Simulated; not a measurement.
LaP: the effect of target pressure

The system is LaP.

```
CELL_PARAMETERS angstrom
0.00000 3.01250 3.01250
3.01250 0.00000 3.01250
3.01250 3.01250 0.00000
ATOMIC_POSITIONS crystal
La 0.00000 0.00000 0.00000
P 0.50000 0.50000 0.50000
```

Alike in all runs:

```yaml
Program: an electronic-structure code
Task: relaxation of cell and atoms
Functional: PBEsol
Potentials_or_basis: built-in PAW
Cutoff: "420 eV (not typed: the program's choice for these potentials)"
k_mesh: 8 × 8 × 8
Occupations: fermi-dirac, width 0.05 eV
Spin: no spin polarisation
```

Each run relaxes the cell or the atoms first.

```tsv
target pressure	relaxed volume (Å³/atom)
0 GPa	26.71
2 GPa	26.05
5 GPa	25.21
10 GPa	24.05
20 GPa	?
30 GPa	20.93
```

Question: What does the run with target pressure 20 GPa give?

Answer: Relaxed volume 22.28 Å³/atom.

Worked out: In Murnaghan's law V^(-B') rises as a straight line in P. The other rows fit best with B' = 3.4, V0 = 26.70 Å³/atom and B0 = 79 GPa, which gives 22.25 Å³/atom at 20 GPa, against the run's 22.28.

Caveats: the plane-wave basis is chosen anew once the cell has moved, so the energies of steps on either side of that aren't comparable; the PAW data sets come from PBE, with cores solved anew for the run's functional, which leaves a small shift of forces and pressure; the volume moved by over 15 % (some runs).

Run times: 6 timed runs behind this (PBEsol cell relaxation; inputs of 2 atoms) took 4.3 to 5.3 s of wall time each (median 4.8 s), on 2 threads of Arm Neoverse V2. Launch command: `dft run input.yaml --threads 2 --pin off --max-ram 5632MiB --backend cpu --events-out ev --progress --plain --runs-dir out`. The hosts were shared, and the program was a development build.
